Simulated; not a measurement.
# Hf2Ni (P1): convergence with wavefunction cutoff

Aim: find how far wavefunction cutoff must go before the results for Hf2Ni settle, at PBEsol. This setting moves, with any that are tied to it; all else stays.

Everything below comes from runs of the program. Logs are shortened: lines on timing, memory, paths and dates and some standing lists are left out, and cuts for length are marked.

## Step 1: The cell of the first run

The typed cell holds 6 atoms: a = 5.235 Å, b = 5.235 Å, c = 5.235 Å, α = 104.57°, β = 104.57°, γ = 119.79°.

The cell isn't the ideal one: atoms moved at random, drawn with an rms of 0.05 Å.

## Step 2: With wavefunction cutoff 200 eV

File input.yaml:

```yaml
crystal:
  lattice:
    - [-3.2025, 3.2025, 2.626]
    - [3.2025, -3.2025, 2.626]
    - [3.2025, 3.2025, -2.626]
  atoms:
    - { symbol: Hf, position: [0.827096, 0.658714, 0.496043] }
    - { symbol: Hf, position: [0.333204, 0.831729, 0.164388] }
    - { symbol: Hf, position: [0.170387, 0.342568, 0.50697] }
    - { symbol: Hf, position: [0.67775, 0.182816, 0.843052] }
    - { symbol: Ni, position: [0.741856, 0.750007, -0.016415], spin: 1.0 }
    - { symbol: Ni, position: [0.253083, 0.251213, 0.004445], spin: 1.0 }
hamiltonian:
  xc: pbesol
  pseudopotentials: { kind: paw }
magnetization:
  spin_polarized: true
kpoints:
  mp_grid: { grid: [5, 5, 4] }
scf:
  occupations: { method: methfessel_paxton, width: 0.1 }
output:
  forces: true
  stress: true
  eigenvalues: true
basis:
  ecutwfc: "200 eV"
```

Potentials or basis: built-in PAW.

Started as:

```
dft run input.yaml --threads 2 --pin off --max-ram 5632MiB --backend cpu --events-out ev --progress --plain --runs-dir out
```

Run time: 43 s. Hardware: 2 threads of Arm Neoverse V1, shared host; peak memory 0.52 GiB.

Results:

* Free energy: -73949.8317 eV
* Pressure: -6.8 GPa
* Largest force: 0.370 eV/Å
* Band gap on the k mesh: none (metal or under the smearing width)
* Net moment: 0.00 μB per cell
* Absolute moment: 0.00 μB per cell

## Step 3: With wavefunction cutoff 250 eV

Changes to input.yaml since step 2:

```diff
@@ -26,2 +26,2 @@
 basis:
-  ecutwfc: "200 eV"
+  ecutwfc: "250 eV"
```

Potentials or basis: built-in PAW.

Started as:

```
dft run input.yaml --threads 2 --pin off --max-ram 5632MiB --backend cpu --events-out ev --progress --plain --runs-dir out
```

It took 59 s on 2 threads of Arm Neoverse V1, shared host; peak memory 0.59 GiB.

Results:

```yaml
Free_energy: -73995.1889 eV
Pressure: -3.2 GPa
Largest_force: 0.565 eV/Å
Band_gap_on_the_k_mesh: none (metal or under the smearing width)
Net_moment: 0.00 μB per cell
Absolute_moment: 0.00 μB per cell
```

## Step 4: With wavefunction cutoff 300 eV

Changes to input.yaml since step 3:

```diff
@@ -26,2 +26,2 @@
 basis:
-  ecutwfc: "250 eV"
+  ecutwfc: "300 eV"
```

Started as:

```
dft run input.yaml --threads 2 --pin off --max-ram 5632MiB --backend cpu --events-out ev --progress --plain --runs-dir out
```

Run time: 76 s. Hardware: 2 threads of Arm Neoverse V1, shared host; peak memory 0.67 GiB.

Results:

| Item | Value |
| --- | --- |
| Free energy | -74003.0209 eV |
| Pressure | -4.0 GPa |
| Largest force | 0.579 eV/Å |
| Band gap on the k mesh | none (metal or under the smearing width) |
| Net moment | 0.00 μB per cell |
| Absolute moment | 0.00 μB per cell |

## Step 5: With wavefunction cutoff 350 eV

Changes to input.yaml since step 4:

```diff
@@ -26,2 +26,2 @@
 basis:
-  ecutwfc: "300 eV"
+  ecutwfc: "350 eV"
```

Started as:

```
dft run input.yaml --threads 2 --pin off --max-ram 5632MiB --backend cpu --events-out ev --progress --plain --runs-dir out
```

It took 1.7 min on 2 threads of Arm Neoverse V1, shared host; peak memory 0.76 GiB.

Results:

| Quantity | Value |
| --- | --- |
| Free energy | -74003.9474 eV |
| Pressure | -4.5 GPa |
| Largest force | 0.540 eV/Å |
| Band gap on the k mesh | none (metal or under the smearing width) |
| Net moment | 0.00 μB per cell |
| Absolute moment | 0.00 μB per cell |

## Step 6: With wavefunction cutoff 400 eV

Changes to input.yaml since step 5:

```diff
@@ -26,2 +26,2 @@
 basis:
-  ecutwfc: "350 eV"
+  ecutwfc: "400 eV"
```

Potentials or basis: built-in PAW.

Started as:

```
dft run input.yaml --threads 2 --pin off --max-ram 5632MiB --backend cpu --events-out ev --progress --plain --runs-dir out
```

It took 1.9 min on 2 threads of Arm Neoverse V1, shared host; peak memory 0.85 GiB.

It converged, with:

```yaml
Free_energy: -74004.0044 eV
Pressure: -4.6 GPa
Largest_force: 0.537 eV/Å
Band_gap_on_the_k_mesh: none (metal or under the smearing width)
Net_moment: 0.00 μB per cell
Absolute_moment: 0.00 μB per cell
```

## Step 7: With wavefunction cutoff 450 eV

Changes to input.yaml since step 6:

```diff
@@ -26,2 +26,2 @@
 basis:
-  ecutwfc: "400 eV"
+  ecutwfc: "450 eV"
```

Started as:

```
dft run input.yaml --threads 2 --pin off --max-ram 5632MiB --backend cpu --events-out ev --progress --plain --runs-dir out
```

It took 2.4 min on 2 threads of Arm Neoverse V1, shared host; peak memory 0.95 GiB.

Results (log left out):

```
Free energy            : -74004.0101 eV
Pressure               : -4.6 GPa
Largest force          : 0.536 eV/Å
Band gap on the k mesh : none (metal or under the smearing width)
Net moment             : 0.00 μB per cell
Absolute moment        : 0.00 μB per cell
```

## Step 8: With wavefunction cutoff 500 eV

Changes to input.yaml since step 7:

```diff
@@ -26,2 +26,2 @@
 basis:
-  ecutwfc: "450 eV"
+  ecutwfc: "500 eV"
```

Started as:

```
dft run input.yaml --threads 2 --pin off --max-ram 5632MiB --backend cpu --events-out ev --progress --plain --runs-dir out
```

It took 2.8 min on 2 threads of Arm Neoverse V1, shared host; peak memory 1 GiB.

Results (log left out):

```
Free energy            : -74004.0132 eV
Pressure               : -4.6 GPa
Largest force          : 0.536 eV/Å
Band gap on the k mesh : none (metal or under the smearing width)
Net moment             : 0.00 μB per cell
Absolute moment        : 0.00 μB per cell
```

## Step 9: With wavefunction cutoff 600 eV

Changes to input.yaml since step 8:

```diff
@@ -26,2 +26,2 @@
 basis:
-  ecutwfc: "500 eV"
+  ecutwfc: "600 eV"
```

Potentials or basis: built-in PAW.

Started as:

```
dft run input.yaml --threads 2 --pin off --max-ram 5632MiB --backend cpu --events-out ev --progress --plain --runs-dir out
```

Wall time 3 min (2 threads of Arm Neoverse V1, shared host); peak memory 1.3 GiB.

It converged, with:

```
Free energy            : -74004.0148 eV
Pressure               : -4.6 GPa
Largest force          : 0.536 eV/Å
Band gap on the k mesh : none (metal or under the smearing width)
Net moment             : 0.00 μB per cell
Absolute moment        : 0.00 μB per cell
```

## Step 10: With wavefunction cutoff 800 eV

Changes to input.yaml since step 9:

```diff
@@ -26,2 +26,2 @@
 basis:
-  ecutwfc: "600 eV"
+  ecutwfc: "800 eV"
```

Potentials or basis: built-in PAW.

Started as:

```
dft run input.yaml --threads 2 --pin off --max-ram 5632MiB --backend cpu --events-out ev --progress --plain --runs-dir out
```

What it wrote:

```text
Warning: RAYON_NUM_THREADS=2 ignored (pool sized by the plan → 2); use --threads N
Engine: dft, aarch64-unknown-linux-gnu
Pseudopotentials: kind: paw
Pseudopotential: Hf, paw, valence charge 26, recommended cutoff 420 eV (normal), Hf.paw
Pseudopotential: Ni, paw, valence charge 18, recommended cutoff 420 eV (normal), Ni.paw
Functional definition: PBEsol
  exchange = pbesol_x
  correlation = pbesol_c
Crystal: 6 atoms, lattice volume = 107.729 Å³
Basis set: ecut = 800 eV, 5537 PW (Γ), exchange–correlation on 100×100×100 points (8 copies of the dense FFT grid, shifted against one another)
Bands: 86, of which v1, the nominal top of the filled ones, is band 70 counted from 1 (69 counted from 0)
Symmetry: 1 space group operations
Space group: P1 (ITA 1), of the structure as read, at distance tolerance 4.8e-5 Å
Magnetic group: BNS 1.1 (UNI 1), of the structure as read, at distance tolerance 4.8e-5 Å
k-points: 51 of 100 (time reversal used)
Non-local potential: Hf, projectors of the file, l = 0: 3, l = 1: 2, l = 2: 2, l = 3: 3
Non-local potential: Ni, projectors of the file, l = 0: 3, l = 1: 2, l = 2: 3, l = 3: 1
PAW form: soft (Blöchl's): semilocal exchange-correlation on the pseudo side does not see the compensation charge
PAW frozen core: Hf, regenerated for the run's functional, and the local potential with it (the file was generated under x = pbe(κ = 0.804, μ = 0.2195149727645171), c = pbe(β = 0.06672455060314922))
PAW frozen core: Ni, regenerated for the run's functional, and the local potential with it (the file was generated under x = pbe(κ = 0.804, μ = 0.2195149727645171), c = pbe(β = 0.06672455060314922))
PAW one-centre angular grid: Hf, 590 points (default); XC on 64 Gauss nodes
PAW one-centre angular grid: Ni, 590 points (default); XC on 64 Gauss nodes
Initial density: superposition of atomic densities (chi_scale 0.1, normalization cell, long waves kept (reshape's long-wave potential 0.00 eV rms))
[... 44 lines left out ...]
  E_kinetic    = 2265.791666
  E_local      = -27060.025289  (includes V_loc(G=0)·N_el)
  E_nonlocal   = -3686.556924
  E_hartree    = 12396.908450
  E_xc         = -1361.578726
  E_vxc        = -1284.694326  (∫ρ·V_xc dr)
  E_paw        = -30416.741065  (= ΣΔE_a)
  E_vpaw       = 4632.668317  (= ΣTr[D̂ρ^β])
  E_aug_tail   = 0.000153  (compensation charges beyond the density's cutoff)
  E_ewald      = -26147.214449
  E_core_change = 5.398944  (= ΣΔE_core)
  E_smearing   = 0.000982  (= −TS)
  E_closure    = 0.000000  (closes the sum)
  Σ components = -74004.016258   (vs F -74004.016258, Δ=0.00e0)
--- Forces (eV/Å), atoms counted from 1 ---
  atom   1  Hf    -0.00470578     0.03926461     0.39559623
  atom   2  Hf     0.31279951     0.17718808     0.16270465
  atom   3  Hf    -0.14941013    -0.21361095    -0.22015956
  atom   4  Hf    -0.33629133    -0.25936756    -0.32679099
  atom   5  Ni     0.23151720     0.44269983    -0.04430066
  atom   6  Ni    -0.05391119    -0.18617637     0.03295080
  max |Σ_I F_I| component: 2.37e-6 eV/Å
--- Stress (GPa, compression-positive) ---
       -4.738522      -0.445666       0.155992
       -0.445666      -4.799569       0.417231
        0.155992       0.417231      -4.215003
  P = ⅓ Tr σ = -4.5844 GPa (-45.844 kbar)
--- Band table (eV; the first three rows and the last of 102) ---
  k-point 0 ↑: bands = ["-83.2889", "-83.2753", "-43.8834", "-43.8201", "-43.8114", "-43.8041", "-43.7976", "-43.7819", "-41.6698", "-41.6311", "-41.6027", "-41.5852", "-10.5977", "-10.5475", "-10.4901", "-10.4644", "-10.4257", "-10.4205", "-10.3121", "-10.1994", "-10.1827", "-10.0577", "-10.0237", "-9.9676", "8.3369", "8.3418", "8.3529", "8.3580", "8.3593", "8.3596", "8.3740", "8.3754", "8.3764", "8.3782", "8.3800", "8.3820", "8.3825", "8.3897", "8.3941", "8.3949", "8.3971", "8.4009", "8.4017", "8.4035", "8.4052", "8.4082", "8.4095", "8.4165", "8.4174", "8.4179", "8.4242", "8.4274", "12.1222", "16.0543", "16.1229", "16.4597", "16.4715", "17.0181", "17.4602", "17.5284", "17.5950", "18.1922", "18.2148", "18.3640", "19.0177", "19.0415", "19.1566", "19.6415", "19.6940", "19.9003", "19.9828", "20.1694", "20.2037", "20.3294", "21.8220", "21.8680", "22.1594", "22.7309", "22.9054", "24.5021", "25.0856", "25.1858", "25.4619", "25.6661", "27.2489", "27.4480"]
  k-point 1 ↑: bands = ["-83.2889", "-83.2753", "-43.8837", "-43.8201", "-43.8114", "-43.8043", "-43.7978", "-43.7821", "-41.6612", "-41.6329", "-41.6086", "-41.5850", "-10.5938", "-10.5544", "-10.5198", "-10.4867", "-10.4107", "-10.3231", "-10.2928", "-10.2274", "-10.1545", "-10.1243", "-10.0275", "-9.9847", "8.3426", "8.3484", "8.3522", "8.3555", "8.3566", "8.3587", "8.3678", "8.3721", "8.3744", "8.3795", "8.3810", "8.3850", "8.3871", "8.3902", "8.3968", "8.3971", "8.3978", "8.3992", "8.3998", "8.4031", "8.4041", "8.4081", "8.4102", "8.4112", "8.4164", "8.4188", "8.4242", "8.4282", "12.7586", "15.8005", "16.3083", "16.5370", "16.6141", "16.7074", "17.1726", "17.4796", "17.5159", "17.8189", "18.2183", "18.3175", "18.6913", "19.0617", "19.1238", "19.4547", "19.6351", "19.7481", "20.0554", "20.1302", "20.2651", "20.4335", "22.0235", "22.2933", "22.4581", "22.5185", "22.6839", "24.2959", "24.8892", "25.5588", "25.7324", "25.9343", "26.4689", "26.6850"]
  k-point 2 ↑: bands = ["-83.2889", "-83.2753", "-43.8839", "-43.8200", "-43.8114", "-43.8046", "-43.7980", "-43.7822", "-41.6449", "-41.6412", "-41.6158", "-41.5848", "-10.6146", "-10.5641", "-10.4920", "-10.3938", "-10.3889", "-10.3703", "-10.3328", "-10.2202", "-10.2118", "-10.0655", "-10.0298", "-10.0262", "8.3502", "8.3505", "8.3535", "8.3545", "8.3591", "8.3607", "8.3637", "8.3660", "8.3724", "8.3770", "8.3815", "8.3885", "8.3911", "8.3916", "8.3950", "8.3964", "8.3972", "8.3985", "8.4001", "8.4015", "8.4025", "8.4043", "8.4093", "8.4124", "8.4151", "8.4216", "8.4242", "8.4289", "14.0829", "14.8054", "16.2602", "16.2950", "16.6074", "16.7945", "17.0777", "17.4299", "17.5239", "17.5801", "18.2265", "18.2849", "18.6911", "18.7218", "19.1789", "19.2779", "19.3787", "19.6359", "20.0275", "20.2913", "20.3627", "20.5273", "21.9300", "22.3255", "22.6075", "23.0954", "23.2298", "23.2658", "25.1980", "25.4254", "25.7656", "25.8160", "26.3097", "26.9589"]
  k-point 50 ↓: bands = ["-83.2887", "-83.2755", "-43.8779", "-43.8251", "-43.8127", "-43.8042", "-43.7979", "-43.7822", "-41.6559", "-41.6239", "-41.6081", "-41.5991", "-10.6222", "-10.5732", "-10.5447", "-10.3989", "-10.3680", "-10.3276", "-10.2665", "-10.2451", "-10.1639", "-10.1094", "-10.0747", "-10.0138", "8.3414", "8.3478", "8.3550", "8.3577", "8.3651", "8.3666", "8.3699", "8.3733", "8.3746", "8.3786", "8.3796", "8.3827", "8.3871", "8.3890", "8.3910", "8.3963", "8.3977", "8.4001", "8.4009", "8.4023", "8.4044", "8.4069", "8.4092", "8.4101", "8.4167", "8.4183", "8.4202", "8.4251", "13.4944", "15.8825", "16.1734", "16.3520", "16.7300", "16.9582", "17.1858", "17.3117", "17.4533", "17.6388", "17.9398", "18.1222", "18.2375", "18.4103", "19.1728", "19.3616", "19.4808", "19.7487", "20.0638", "20.2315", "20.4468", "20.8330", "21.4199", "22.1607", "22.8190", "23.1252", "23.2084", "24.4840", "24.7835", "24.9837", "25.2783", "25.3763", "26.2396", "26.7918"]
```

Wall time 4.7 min (2 threads of Arm Neoverse V1, shared host); peak memory 1.7 GiB.

What came out:

```yaml
Free_energy: -74004.0163 eV
Pressure: -4.6 GPa
Largest_force: 0.536 eV/Å
Band_gap_on_the_k_mesh: none (metal or under the smearing width)
Net_moment: 0.00 μB per cell
Absolute_moment: 0.00 μB per cell
```

## Step 11: The series at a glance

```csv
wavefunction cutoff,"energy less the tightest run, at zero smearing (meV/atom)",pressure (GPa),largest force (eV/Å),SCF cycles,CPU time (s),peak memory (GiB)
200 eV,9030.76,-6.76,0.370,16,85,0.52
250 eV,1471.22,-3.20,0.565,17,120,0.59
300 eV,165.89,-3.96,0.579,18,150,0.67
350 eV,11.48,-4.47,0.540,18,200,0.76
400 eV,1.98,-4.56,0.537,18,230,0.85
450 eV,1.03,-4.58,0.536,19,290,0.95
500 eV,0.50,-4.58,0.536,19,330,1
600 eV,0.25,-4.58,0.536,19,350,1.3
800 eV,0.00,-4.58,0.536,18,560,1.7
```

Against the tightest run, the energy stays within 1 meV/atom from 500 eV on; the pressure stays within 0.1 GPa from 400 eV on; the largest force stays within 0.005 eV/Å from 350 eV on. The tightest run that finished is the yardstick and may itself not be fully converged.

Caveats: the PAW data sets come from PBE, with cores solved anew for the run's functional, which leaves a small shift of forces and pressure; the starting moments weren't kept.
